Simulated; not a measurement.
Fe3Ge: equation of state with PBEsol

Fe3Ge:

```
Ge Fe
1.0
     3.66050    0.00000    0.00000
     0.00000    3.66050    0.00000
     0.00000    0.00000    3.66050
Ge Fe
1 3
Direct
  0.00000 0.00000 0.00000
  0.50000 0.00000 0.50000
  0.50000 0.50000 0.00000
  0.00000 0.50000 0.50000
```

The cell comes from a database or a generator and needn't be the stable form of this composition.

| Quantity | Value |
| --- | --- |
| Program | unnamed code |
| Task | equation of state |
| Functional | PBEsol |
| Potentials or basis | built-in PAW |
| Cutoff | 420 eV |
| Density cutoff | 1680 eV |
| k mesh | 7 × 7 × 7 |
| Occupations | fermi-dirac, width 0.05 eV |
| Spin | collinear spin, ferromagnetic start |
| Starting moments | [0.0, 3.0, 3.0, 3.0] μB |

The equilibrium volume is 11.51 Å³/atom (rough: see the caveat). The bulk modulus is 235 GPa (rough).

Energy against volume, from the lowest point:
```tsv
volume (Å³/atom)	energy (meV/atom)
11.526	0.00
11.772	4.11
12.017	14.27
12.262	29.63
12.507	49.45
12.752	72.68
12.998	98.35
```

All runs of the series together: 35 s on 2 threads of Arm Neoverse V1 (shared host).

Caveat: the fit is doubtful: noisy points or a state that changes with volume; the minimum lies near or beyond the end of the volumes run.
